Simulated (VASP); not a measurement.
# CuO (Tenorite) under changes of volume

One of the cells (10.366 Å³/atom); the others are scaled copies at fixed shape and fractional positions:

```
CELL_PARAMETERS angstrom
2.36018 -1.72475 0.00000
2.36018 1.72475 0.00000
-0.86625 0.00000 5.09294
ATOMIC_POSITIONS crystal
Cu 0.49680 0.00320 0.50000
Cu 0.00320 0.49680 0.00000
O 0.40560 0.57140 0.75370
O 0.57140 0.40560 0.25370
```

| Quantity | Value |
| --- | --- |
| Program | VASP 6.6.1 |
| Functional | PBEsol |
| Potentials or basis | VASP PAW PBE potentials, release 64 (Cu, O) |
| Cutoff | 520 eV |
| k mesh | 10 × 10 × 5 |
| Occupations | fermi-dirac, width 0.05 eV |
| Spin | no spin polarisation |

```csv
volume (Å³/atom),energy over the lowest point (meV/atom),pressure (GPa),largest force (eV/Å)
9.553,15.55,10.5,0.944
9.756,4.98,5.8,0.872
9.959,0.00,1.7,0.804
10.366,4.49,-5.4,0.744
10.569,12.92,-8.3,0.739
10.772,?,?,?
```

Q: What does the run at 10.772 Å³/atom give?

A: Energy over the lowest point 24.88 meV/atom; pressure -10.9 GPa; largest force 0.739 eV/Å.

Worked out: A Birch-Murnaghan fit of order 3 (a polynomial in V^(-2/3)) to the other rows has its minimum at 10.06 Å³/atom with B0 = V·E''(V) = 184 GPa and B' = 4.7 at fixed shape and positions, which overstates the stiffness. It gives 24.88 meV/atom at 10.772 Å³/atom, against the run's 24.88, and -dE/dV = -10.7 GPa, against -10.9.

Energies are extrapolated to zero smearing.

Caveats: the PAW data sets were made with another functional, which shifts forces and pressure a little; the run has no spin polarisation.

Timing: 6 timed runs behind this (PBEsol equation of state; inputs of 4 atoms) took 55 to 65 s of wall time each (median 59 s), on one MPI rank of Intel Xeon 6975P-C (Granite Rapids). Launch command: `mpirun -np 1 vasp_std > vasp.out`. The hosts were shared with other jobs.
